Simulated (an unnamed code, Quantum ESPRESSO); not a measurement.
## TiRh: changing the pressure

The cell as given:

It takes space group P4/mmm (No. 123, tetragonal). Conventional cell: a = 2.988 Å, b = 2.988 Å, c = 3.350 Å, α = 90.00°, β = 90.00°, γ = 90.00°. Around Rh (site symmetry 4/mmm) lie 8 Ti at 2.70 Å and 4 Rh at 2.99 Å. Ti (site symmetry 4/mmm) has 8 Rh at 2.70 Å and 4 Ti at 2.99 Å as nearest neighbours.

Kept alike: task relaxation of cell and atoms; functional PBEsol; k mesh 9 × 9 × 8; occupations fermi-dirac, width 0.05 eV; no spin polarisation. Program: unnamed code, all-electron LAPW, scalar-relativistic. The mesh is that of the run's cell of 2 atoms. No spin-orbit coupling.

```csv
"pressure, P (GPa)",volume (Å³/atom),first edge of the run's cell (Å),third edge of the run's cell (Å)
0,14.443,2.922,3.383
5,14.120,2.900,3.358
10,13.832,2.880,3.336
20,13.334,2.844,3.297
30,12.913,2.813,3.263
```

The relaxations keep at least the cell's symmetry (P4/mmm). For a metal such a mesh leaves the last digits unconverged. The runs follow the start's structure, whether or not it is the stable one at these pressures.

What does the pressure change here?

The volume falls from 14.443 to 12.913 Å³/atom between 0 and 30 GPa. The volume falls ever more slowly, since the solid stiffens under load. At the pressures aimed at, which the runs meet within some tenths of a GPa, the step from 0 to 5 GPa gives a mean bulk modulus near 221 GPa, the last step 312 GPa. A twin series (Quantum ESPRESSO, GBRV 1.5 PBEsol) moves it by -1.5247 between 0 and 30, against -1.5300 Å³/atom here. The first edge of the run's cell falls from 2.922 to 2.813 Å between 0 and 30 GPa. A twin series (Quantum ESPRESSO, GBRV 1.5 PBEsol) moves it by -0.1089 between 0 and 30, against -0.1090 Å here. The third edge of the run's cell falls from 3.383 to 3.263 Å between 0 and 30 GPa. A twin series (Quantum ESPRESSO, GBRV 1.5 PBEsol) moves it by -0.1183 between 0 and 30, against -0.1194 Å here.

Compression of TiRh is nearly isotropic: both edges shorten by similar fractions, the first slightly more, so the axial ratio edges upward instead of moving towards the cubic CsCl-type limit. Pressure up to 30 GPa therefore does not remove the tetragonal distortion within this structure. The near-uniform response fits a network of short Ti–Rh contacts along the body diagonals, which couples the two axes.

The considerable resistance to compression is typical of an alloy of an early and a late transition metal, where hybridised d states are filled largely on the bonding side. As the atoms approach, the kinetic energy of the electrons and the overlap repulsion with the cores rise steeply, which explains the growing bulk modulus. The persistent tetragonality probably reflects a band-energy gain from splitting d states near the Fermi level, though lattice parameters alone cannot establish this. Nor does stiffness against volume change imply stiffness against shear, the quantity that matters for martensitic distortions in such alloys.

Wall time of the runs with 2 atoms in the input: PBEsol cell relaxation in the unnamed code (5 runs), 2.4 to 2.6 min each on one thread. They ran on Intel Xeon at 2.5 GHz (Skylake/Cascade Lake). The times give a sense of scale. The hosts were shared with other jobs. The unnamed code was a development build. The version of Quantum ESPRESSO was 7.5.
